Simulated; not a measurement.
**Bands of LaP**

```yaml
crystal:
  lattice:
    - [0.00000, 3.01250, 3.01250]
    - [3.01250, 0.00000, 3.01250]
    - [3.01250, 3.01250, 0.00000]
  atoms:
    - { symbol: La, position: [0.00000, 0.00000, 0.00000] }
    - { symbol: P, position: [0.50000, 0.50000, 0.50000] }
```

Atom numbers follow the list: La1, P2.

The cell is COD entry 1538844, as deposited and not checked against the literature; nothing was relaxed.

Computed with DFT, PBE, all-electron LAPW, Dirac equation with spin-orbit coupling.

The runs use a Γ-centred 10×10×10 k mesh, Fermi–Dirac smearing of 0.03 eV, basis error target 1 meV/atom, no spin polarisation.

Points in fractions of the reciprocal vectors of this cell: Γ (0, 0, 0), X (0.5, 0, 0.5), U (0.625, 0.25, 0.625), K (0.375, 0.375, 0.75), L (0.5, 0.5, 0.5), W (0.5, 0.25, 0.75). The path runs Γ–X–U–K–Γ–L–W–X. Energies are in eV from the Fermi level; (×n) counts levels within 4 meV of each other, which need not be degenerate by symmetry.

**Question.** Is there a gap?

**Answer.** None at this level of theory (metallic, semimetallic, or a small gap that the functional closes).

**Question.** List the levels between -20 and 2.5 eV at the symmetry points.

**Answer.** 
Γ: -17.01 (×2), -14.54 (×4), -9.19 (×2), 0.01 (×2), 0.10 (×4), 1.75 (×4), 1.84 (×2)
X: -17.24 (×2), -14.98 (×2), -14.76 (×2), -8.81 (×2), -0.94 (×2), -0.19 (×2), -0.10 (×2), -0.05 (×2)
U: -17.24 (×2), -14.99 (×2), -14.79 (×2), -8.43 (×2), -1.63 (×2), -1.03 (×2), -0.89 (×2), 1.37 (×2)
K: -17.24 (×2), -14.99 (×2), -14.79 (×2), -8.43 (×2), -1.63 (×2), -1.03 (×2), -0.89 (×2), 1.37 (×2)
L: -17.23 (×2), -15.06 (×2), -14.59 (×2), -7.69 (×2), -3.06 (×2), -1.69 (×4), 2.48 (×2)
W: -17.25 (×2), -14.94 (×2), -14.87 (×2), -8.41 (×2), -1.69 (×2), -1.11 (×2), -0.89 (×2), 2.20 (×2), 2.22 (×2)

Timing: the run behind this (2 atoms in its input) took 67 s on one thread of Intel Xeon Platinum 8259CL (Skylake/Cascade Lake), with a peak memory of 0.49 GiB. Launch command: `dft run input.yaml --threads 1 --pin off --max-ram 2048MiB --backend cpu --events-out ev --progress --plain --runs-dir out`. The host was shared, so the time is rough. The program was a development build.
